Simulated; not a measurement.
Energy landscape near a PIr2 structure

Level of theory: DFT PBEsol, scalar-relativistic, plane waves, PAW.

Settings: cutoff 420 eV, Γ-centred mesh 12×12×12 on the computed 3-atom cell, Gaussian smearing of 0.10 eV; no spin polarisation.

Reference cell:

```xyz
3
Lattice="0.0000 2.7675 2.7675 2.7675 0.0000 2.7675 2.7675 2.7675 0.0000" Properties=species:S:1:pos:R:3 pbc="T T T"
P     0.0000    0.0000    0.0000
Ir    1.3838    1.3838    1.3838
Ir    4.1513    4.1513    4.1513
```

Each variant moves atoms of this cell by the vectors given, if any (Å), and then applies a symmetric strain (tensor components, Cartesian axes). The reference cell isn't relaxed at this level. Energies are per atom at zero smearing, counted from the lowest variant. Pressure is positive in compression.

1. no strain; moves: P1 (-0.185, 0.311, -0.099)
2. strain (xx yy zz yz xz xy, %) 3.30 -1.82 3.30 0.00 6.00 0.00; moves: P1 (-0.045, 0.000, 0.045); Ir2 (0.022, -0.049, -0.022); Ir3 (0.022, 0.049, -0.022)
3. strain (xx yy zz yz xz xy, %) -6.91 -0.91 -0.91 0.00 0.00 0.00
4. no strain; moves: Ir2 (0.000, 0.225, 0.000)

| result | ΔE (meV/atom) | P (GPa) | largest force (eV/Å) |
| --- | --- | --- | --- |
| A | 14.6 | 5.59 | 3.91 |
| B | 65.6 | 35.40 | 0.00 |
| C | 0.0 | -8.95 | 1.31 |
| D | 197.9 | 14.18 | 5.96 |

Question: Which variant gave which result?

Answer: A is 4, B is 3, C is 2, D is 1.

Spin–orbit coupling is left out, which can shift energies with elements as heavy as these.

Run times: 4 timed runs behind this (PBEsol single point; inputs of 3 atoms) took 6.4 to 44 s of wall time each, on one thread (processor not recorded). The program was a development build.
